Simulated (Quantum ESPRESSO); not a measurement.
# LiF (Griceite) (Fm-3m) in Quantum ESPRESSO: a series of runs

Aim: see how the results for LiF (Griceite) move with the level of theory and the settings. Levels: PBEsol+D4, PBEsol+rVV10, LDA. Tasks: relaxation of cell and atoms.

All numbers are computed with Quantum ESPRESSO 7.5; they aren't measurements. Logs are shortened: lines on timing, memory, paths and dates and some standing lists are left out, and cuts for length are marked.

**1. Starting point**

It takes space group Fm-3m (No. 225, cubic). The conventional cell has a = 4.028 Å, b = 4.028 Å, c = 4.028 Å, α = 90.00°, β = 90.00°, γ = 90.00°. F (site symmetry m-3m) is surrounded by 6 Li at 2.01 Å. Li (site symmetry m-3m) is surrounded by 6 F at 2.01 Å.

**2. Relaxation of cell and atoms, PBEsol+D4**

Contents of run.py:

```python
import numpy as np
from ase.calculators.espresso import Espresso, EspressoProfile
from ase.io import read

atoms = read('LiF.xyz')

input_data = {
    'control': {'calculation': 'scf', 'prefix': 'pwscf', 'outdir': './tmp', 'tprnfor': True, 'tstress': True, 'disk_io': 'low'},
    'system': {'ecutwfc': 84.0, 'nbnd': 10, 'input_dft': 'pbesol', 'occupations': 'smearing', 'smearing': 'fd', 'degauss': 0.00367493},
    'electrons': {'conv_thr': 4e-10, 'electron_maxstep': 120, 'mixing_beta': 0.5},
}
pseudopotentials = {'F': 'F.upf', 'Li': 'Li.upf'}
profile = EspressoProfile(command='pw.x', pseudo_dir='pseudo')
dft = Espresso(profile=profile, input_data=input_data, pseudopotentials=pseudopotentials, kpts=(11, 11, 11), koffset=(0, 0, 0))
from ase.calculators.mixing import SumCalculator
from dftd4.ase import DFTD4
d4 = DFTD4(method='pbesol')
atoms.calc = SumCalculator([dft, d4])

from ase.optimize import BFGS
from ase.filters import FrechetCellFilter
done = BFGS(FrechetCellFilter(atoms), trajectory='opt.traj').run(fmax=0.02, steps=30)
print('converged', done)
print('cell (A)', np.round(atoms.cell.cellpar(), 5))
print(f'energy {atoms.get_potential_energy():.8f} eV')
print('forces (eV/A)')
print(np.round(atoms.get_forces(), 6))
print('stress (eV/A^3, Voigt)')
print(np.round(atoms.get_stress(), 8))
print(f'Fermi level {dft.get_fermi_level():.4f} eV')
print(f'D4 part {d4.get_potential_energy(atoms):.8f} eV')
atoms.write('final.traj')
```

Contents of LiF.xyz:

```xyz
2
Lattice="0.0000000000 2.0140000000 2.0140000000 2.0140000000 0.0000000000 2.0140000000 2.0140000000 2.0140000000 0.0000000000" Properties=species:S:1:pos:R:3 pbc="T T T"
F      2.0140000000      2.0140000000      2.0140000000
Li     0.0000000000      0.0000000000      0.0000000000
```

Potentials or basis: PseudoDojo 0.4.1 SR PBE standard.

Run with:

```console
OMP_NUM_THREADS=1 python run.py
```

What it wrote:

```text
Step          Energy          fmax
BFGS:    0     -867.085027        0.094560
BFGS:    1     -867.085391        0.087521
BFGS:    2     -867.087503        0.002960
converged True
cell (A) [ 2.8225   2.8225   2.8225  59.99999 59.99999 59.99999]
energy -867.08750313 eV
forces (eV/A)
[[-0. -0.  0.]
 [ 0.  0.  0.]]
stress (eV/A^3, Voigt)
[-3.7238e-04 -3.7238e-04 -3.7238e-04 -7.0000e-08 -7.0000e-08 -7.0000e-08]
Fermi level 5.1981 eV
D4 part -0.07190580 eV
```

espresso.pwi:

```text
&CONTROL
   calculation      = 'scf'
   tstress          = .true.
   tprnfor          = .true.
   outdir           = './tmp'
   prefix           = 'pwscf'
   disk_io          = 'low'
   pseudo_dir       = 'pseudo'
/
&SYSTEM
   nbnd             = 10
   ecutwfc          = 84.0
   occupations      = 'smearing'
   degauss          = 0.00367493
   smearing         = 'fd'
   input_dft        = 'pbesol'
   ntyp             = 2
   nat              = 2
   ibrav            = 0
/
&ELECTRONS
   electron_maxstep = 120
   conv_thr         = 4e-10
   mixing_beta      = 0.5
/
&IONS
/
&CELL
/
&FCP
/
&RISM
/
ATOMIC_SPECIES
F 18.998403163 F.upf
Li 6.94 Li.upf

K_POINTS automatic
11 11 11  0 0 0

CELL_PARAMETERS angstrom
0.00000024451756 1.99580898441937 1.99580898441937
1.99580898441937 0.00000024451756 1.99580898441937
1.99580898441937 1.99580898441937 0.00000024451756

ATOMIC_POSITIONS angstrom
F 1.9958091067 1.9958091067 1.9958091067  
Li -0.0000000000 -0.0000000000 -0.0000000000
```

espresso.pwo:

```text
This program is part of the open-source Quantum ESPRESSO suite
     for quantum simulation of materials; please cite
         "P. Giannozzi et al., J. Phys.:Condens. Matter 21 395502 (2009);
         "P. Giannozzi et al., J. Phys.:Condens. Matter 29 465901 (2017);
         "P. Giannozzi et al., J. Chem. Phys. 152 154105 (2020);
     in publications or presentations arising from this work. More details at

Warning: card &CELL ignored
Warning: card &FCP ignored
Warning: card &RISM ignored

     IMPORTANT: XC functional enforced from input :
     Exchange-correlation= PBESOL
                           (   1   4  10   8   0   0   0)
     Any further DFT definition will be discarded
     Please, verify this is what you really want

     Message from routine setup:
     using ibrav=0 with symmetry is DISCOURAGED, use correct ibrav instead

     G-vector sticks info
     --------------------
     sticks:   dense  smooth     PW     G-vecs:    dense   smooth      PW
     Sum         661     661    199                11191    11191    1917

     Using Slab Decomposition

     bravais-lattice index     =            0
     lattice parameter (alat)  =       5.3338  a.u.
     unit-cell volume          =     107.2960 (a.u.)^3
     number of atoms/cell      =            2
     number of atomic types    =            2
     number of electrons       =        10.00
     number of Kohn-Sham states=           10
     kinetic-energy cutoff     =      84.0000  Ry
     charge density cutoff     =     336.0000  Ry
     scf convergence threshold =      4.0E-10
     mixing beta               =       0.5000
     number of iterations used =            8  plain     mixing
     Exchange-correlation= PBESOL
                           (   1   4  10   8   0   0   0)

     celldm(1)=   5.333752  celldm(2)=   0.000000  celldm(3)=   0.000000
     celldm(4)=   0.000000  celldm(5)=   0.000000  celldm(6)=   0.000000

     crystal axes: (cart. coord. in units of alat)
               a(1) = (   0.000000   0.707107   0.707107 )
               a(2) = (   0.707107   0.000000   0.707107 )
               a(3) = (   0.707107   0.707107   0.000000 )

     reciprocal axes: (cart. coord. in units 2 pi/alat)
               b(1) = ( -0.707107  0.707107  0.707107 )
               b(2) = (  0.707107 -0.707107  0.707107 )
[... 31 lines left out ...]
     site n.     atom                  positions (alat units)
         1        F      tau(   1) = (   0.7071068   0.7071068   0.7071068  )
         2        Li     tau(   2) = (  -0.0000000  -0.0000000  -0.0000000  )

     number of k points=    56  Fermi-Dirac smearing, width (Ry)=  0.0037
                       cart. coord. in units 2pi/alat
        k(    1) = (   0.0000000   0.0000000   0.0000000), wk =   0.0015026
        k(    2) = (   0.0642824   0.0642824  -0.0642824), wk =   0.0120210
        k(    3) = (   0.1285649   0.1285649  -0.1285649), wk =   0.0120210
        k(    4) = (   0.1928473   0.1928473  -0.1928473), wk =   0.0120210
        k(    5) = (   0.2571298   0.2571298  -0.2571298), wk =   0.0120210
        k(    6) = (   0.3214122   0.3214122  -0.3214122), wk =   0.0120210
[... 48 lines left out ...]
        k(   55) = (  -0.0642825  -0.4499771   0.7071069), wk =   0.0360631
        k(   56) = (  -0.0000000  -0.3856947   0.6428244), wk =   0.0360631

     Dense  grid:    11191 G-vectors     FFT dimensions: (  32,  32,  32)

     Initial potential from superposition of free atoms

     starting charge       9.9954, renormalised to      10.0000
     Starting wfcs are    6 randomized atomic wfcs +    4 random wfcs

     Self-consistent Calculation

     iteration #  1     ecut=    84.00 Ry     beta= 0.50
     Davidson diagonalization with overlap
     ethr =  1.00E-02,  avg # of iterations =  5.2

     Threshold (ethr) on eigenvalues was too large:
     Diagonalizing with lowered threshold

     Davidson diagonalization with overlap
     ethr =  9.09E-04,  avg # of iterations =  1.0

     total energy              =     -63.70155764 Ry
     estimated scf accuracy    <       0.08928355 Ry
[... 50 lines left out ...]
     iteration #  9     ecut=    84.00 Ry     beta= 0.50
     Davidson diagonalization with overlap
     ethr =  7.13E-12,  avg # of iterations =  1.0

     End of self-consistent calculation

          k = 0.0000 0.0000 0.0000 (  1411 PWs)   bands (ev):

   -39.1418 -18.9111   1.0609   1.0609   1.0609  10.2013  25.3668  25.3668
    25.3671  25.4834

          k = 0.0643 0.0643-0.0643 (  1405 PWs)   bands (ev):
[... 271 lines left out ...]
   -39.0525 -18.2056  -1.2495  -0.9787   0.2550  15.9257  16.1254  18.9667
    20.5730  27.6853

     the Fermi energy is     5.1981 ev

!    total energy              =     -63.72447661 Ry
     estimated scf accuracy    <          1.5E-11 Ry
     smearing contrib. (-TS)   =       0.00000000 Ry
     internal energy E=F+TS    =     -63.72447661 Ry

     The total energy is F=E-TS. E is the sum of the following terms:
     one-electron contribution =     -24.37859322 Ry
     hartree contribution      =      16.29091336 Ry
     xc contribution           =     -14.31529009 Ry
     ewald contribution        =     -41.32150666 Ry

     convergence has been achieved in   9 iterations

     Forces acting on atoms (cartesian axes, Ry/au):

     atom    1 type  1   force =    -0.00000000    0.00000000   -0.00000000
     atom    2 type  2   force =     0.00000000   -0.00000000    0.00000000

     Total force =     0.000000     Total SCF correction =     0.000000

     Computing stress (Cartesian axis) and pressure

          total   stress  (Ry/bohr**3)                   (kbar)     P=        7.83
   0.00005321  -0.00000000  -0.00000000            7.83       -0.00       -0.00
  -0.00000000   0.00005321  -0.00000000           -0.00        7.83       -0.00
  -0.00000000  -0.00000000   0.00005321           -0.00       -0.00        7.83

=------------------------------------------------------------------------------=
   JOB DONE.
=------------------------------------------------------------------------------=
```

Run time: 28 s. Hardware: 1 thread of Arm Neoverse V2, shared host; peak memory 0.09 GiB.

Results:

| Property | Result |
| --- | --- |
| Free energy | -867.0876 eV |
| Relaxed volume | 7.95 Å³/atom |
| Relaxed cell | a = 2.823 Å, b = 2.823 Å, c = 2.823 Å, α = 60.00°, β = 60.00°, γ = 60.00° |
| Space group after relaxing (to 0.05 Å) | Fm-3m (No. 225) |
| Energy gained by relaxing | 1.2 meV/atom |
| Ionic steps | 3 |
| Pressure after relaxing | 0.1 GPa |
| Band gap on the k mesh | 9.14 eV, direct |
| Dispersion energy per atom | -0.036 eV |

Step by step:
| step | energy change (eV) | largest force (eV/Å) | pressure (GPa) | volume (Å³) |
| --- | --- | --- | --- | --- |
| 1 | 0.0000 | 0.0000 | -1.85 | 16.34 |
| 2 | -0.0004 | 0.0000 | -1.72 | 16.31 |
| 3 | -0.0025 | 0.0000 | 0.06 | 15.90 |

Final structure:
```
CELL_PARAMETERS angstrom
0.00000 1.99581 1.99581
1.99581 0.00000 1.99581
1.99581 1.99581 0.00000
ATOMIC_POSITIONS crystal
F 0.50000 0.50000 0.50000
Li 0.00000 0.00000 0.00000
```

Levels at points of the mesh, in eV from the valence-band top:
| k point | band 2 | band 3 | band 4 | band 5 | band 6 | band 7 | band 8 | band 9 |
| --- | --- | --- | --- | --- | --- | --- | --- | --- |
| (0.00, 0.00, 0.00) | -19.97 | 0.00 | 0.00 | 0.00 | 9.14 | 24.31 | 24.31 | 24.31 |

Caveat: the potentials were made for another functional, which shifts forces and pressure; an odd mesh through Γ misses points on the zone boundary, where band edges often lie.

(Part 1 of 3 ends here.)
